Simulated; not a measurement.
WS₂: Ta on a W site

Level of theory: DFT PBE+D3(BJ), scalar-relativistic, plane waves, PAW. (420 eV cutoff, 2×2×2 k-mesh, Gaussian smearing of 0.01 eV, collinear spin in charge 0 alone)

Host crystal, relaxed:

```
W S
1.0
     3.15409    0.00000    0.00000
    -1.57704    2.73152    0.00000
     0.00000    0.00000   12.14483
W S
2 4
Direct
  0.33333 0.66667 0.75000
  0.66667 0.33333 0.25000
  0.33333 0.66667 0.12034
  0.66667 0.33333 0.62034
  0.33333 0.66667 0.37966
  0.66667 0.33333 0.87966
```

Supercell of 42 atoms, rows in host cell vectors: 2 -1 0; -3 -2 0; 0 0 -1. Atoms relax at the host's cell, keeping the symmetry that the supercell leaves at the site. The cell is small, so energies carry finite-size errors of tenths of an eV. The host's Kohn–Sham gap is 0.88 eV. Atoms are taken from and returned to the elements' standard states. Charged cells are corrected for image charges with the computed static dielectric tensor (mean 11.7) and aligned with the host's potential at far atoms (alignment terms reach 0.21 eV; the program doubts the alignment in some charges, where it is up to 0.21 eV). No band-filling term is added, and the Fermi level counts from the host's valence band top.

Spin-orbit coupling is left out, which matters for the bands and energies of heavy elements.

Defect: Ta on a W site set at (0.333, 0.667, 0.750) of the host cell. Before relaxation its nearest neighbours are 6 S at 2.41 Å.

```json
{"charge": "+1", "E_f at the valence band top (eV)": "-0.07", "over the neutral state (eV)": "0.63", "moment (μB)": "0.00", "largest move (Å)": "0.05", "atoms near the site": "6 S at 2.44 Å"}
{"charge": "0", "E_f at the valence band top (eV)": "-0.70", "over the neutral state (eV)": "0.00", "moment (μB)": "0.25", "largest move (Å)": "0.03", "atoms near the site": "6 S at 2.44 Å"}
{"charge": "-1", "E_f at the valence band top (eV)": "-0.75", "over the neutral state (eV)": "-0.05", "moment (μB)": "0.00", "largest move (Å)": "0.03", "atoms near the site": "6 S at 2.44 Å"}
```

Among the charges computed the stable one is -1 at the valence band top and stays so across the gap. In charge +1, 0 the extra carrier would gain by moving to a band edge of the host, so it isn't bound in the gap. In charge +1, 0 the cell has partly filled bands: a level of the defect may be part filled, the carrier may sit in the host's bands, or levels may cross between the k points, so transitions that involve it are doubtful. Fractional moments come from partly filled bands of the small cell.

Wall-clock times with 42 atoms in the input, where recorded: PBE+D3(BJ) single point, 20 s; PBE+D3(BJ) relaxation (3 runs), 51 s to 3.1 min each. They ran on 4 threads of Arm Neoverse V1. Launch command: `dft run input.yaml --threads 4 --pin off --max-ram 6144MiB --backend cpu --events-out ev --progress --plain --runs-dir out`. This isn't a like-for-like benchmark. The machines were shared, and the program was a development build.
